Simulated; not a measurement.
Input and command of a calculation (plane waves; scalar-relativistic PAW potentials unless the input names others):

```yaml
crystal:
  lattice:
    - [3.6683042724, 0.0, 0.0]
    - [0.0, 3.6683042724, 0.0]
    - [0.0, 0.0, 35.4418664914]
  atoms:
    - { symbol: Cl, position: [0.0, 0.5, 0.4283396016] }
    - { symbol: Ca, position: [0.5, 0.0, 0.4624414522] }
    - { symbol: H, position: [0.0, 0.0, 0.5] }
    - { symbol: H, position: [0.5, 0.5, 0.5] }
    - { symbol: Ca, position: [0.0, 0.5, 0.5375585478] }
    - { symbol: Cl, position: [0.5, 0.0, 0.5716603984] }
  periodic: [true, true, false]
basis:
  ecutwfc: 420
kpoints:
  mp_grid: { grid: [6, 6, 1] }
hamiltonian:
  xc: pbe
  dispersion: d3bj
scf:
  occupations: { method: gaussian, width: 0.2 }
output:
  forces: true
  eigenvalues: true
  stress: true
```

```bash
dft run input.yaml --threads 2 --pin off --max-ram 6144MiB --backend cpu --events-out ev --progress --plain --runs-dir out
```

Abridged log:
```
Basis set: ecut = 420 eV, 9319 PW (Γ), exchange–correlation on 50×50×480 points (8 copies of the dense FFT grid, shifted against one another)
Bands: 24, of which v1, the nominal top of the filled ones, is band 18 counted from 1 (17 counted from 0)
Symmetry: 16 space group operations
k-points: 10 of 36
SCF iter   1: F=—  HF=-5834.436690 eV  |F-HF|=—  |Δ(HF+E_count)|=         —  Δρ=5.91e-4  dr2=1.71e-3  ethr=1.77e-3  ⟨swp⟩=20.1  Hψ=2749  notcnv=0
SCF iter   2: F=—  HF=-5834.438936 eV  |F-HF|=—  |Δ(HF+E_count)|=   2.25e-3  Δρ=2.63e-4  dr2=2.39e-4  ethr=4.75e-6  ⟨swp⟩=3.5  Hψ=629  notcnv=0
SCF iter   3: F=—  HF=-5834.439236 eV  |F-HF|=—  |Δ(HF+E_count)|=   3.00e-4  Δρ=1.23e-4  dr2=4.98e-5  ethr=6.63e-7  ⟨swp⟩=2.5  Hψ=373  notcnv=0
SCF iter   4: F=—  HF=-5834.439110 eV  |F-HF|=—  |Δ(HF+E_count)|=   1.26e-4  Δρ=3.17e-5  dr2=6.42e-6  ethr=1.38e-7  ⟨swp⟩=2.9  Hψ=440  notcnv=0
SCF iter   5: F=—  HF=-5834.439110 eV  |F-HF|=—  |Δ(HF+E_count)|=   2.67e-7  Δρ=8.21e-6  dr2=2.15e-7  ethr=1.78e-8  ⟨swp⟩=3.8  Hψ=513  notcnv=0
SCF iter   6: F=-5834.439110 eV  HF=-5834.439110 eV  |F-HF|=1.67e-8  |Δ(HF+E_count)|=   3.95e-7  Δρ=1.28e-6  dr2=6.31e-9  ethr=2.78e-10  ⟨swp⟩=16.3  Hψ=1567  notcnv=0
SCF 1 converged in 6 iterations: F = -5834.439110 eV  dr2 = 6.31e-9
SCF converged after 6 iterations
Free energy (F): -5834.439110 eV
Harris-Foulkes:  -5834.439110 eV  (|F-HF|=1.67e-8)
Internal energy: -5834.439110 eV  (E = F + TS)
E sigma→0 (E₀):  -5834.439110 eV
Fermi energy:    -4.527121 eV
  E_disp       = -0.966172  (pairwise vdW)
--- Forces (eV/Å), atoms counted from 1 ---
  atom   1  Cl     0.00000000     0.00000000    -0.00041558
  atom   2  Ca     0.00000000     0.00000000    -0.00049775
  atom   3  H      0.00000000     0.00000000     0.00000000
  atom   4  H      0.00000000     0.00000000     0.00000000
  atom   5  Ca     0.00000000     0.00000000     0.00049775
  atom   6  Cl     0.00000000     0.00000000     0.00041558
--- 2D stress c σ (N/m, compression-positive) ---
       -0.009725       0.000000       0.000000
        0.000000      -0.009725       0.000000
        0.000000       0.000000       0.000000
  P = ½ c Tr σ = -0.0097 N/m
  ° read free of the cell's end (the report's vacuum.weakly_bound_levels)
```

Apart from outputs, empty bands and the relaxation, which only the reference makes, the input differs from a reference run on usual settings in scf.occupations.width: 0.02 → 0.2. The reference, at the same geometry, ended its own course with largest force 0.000 eV/Å, gap on the mesh 3.95 eV. This run converged in 6 SCF iterations with an energy at zero smearing within 0.01 meV/atom of the reference's, largest force 0.000 eV/Å, gap on the mesh 3.95 eV.

Run times: of two of the runs behind this (inputs of 6 atoms), the shorter took 5.9 s of wall time and the longer 38 s, on 2 threads (processor not recorded). Among them: PBE+D3(BJ) cell relaxation, 38 s. The program was a development build.
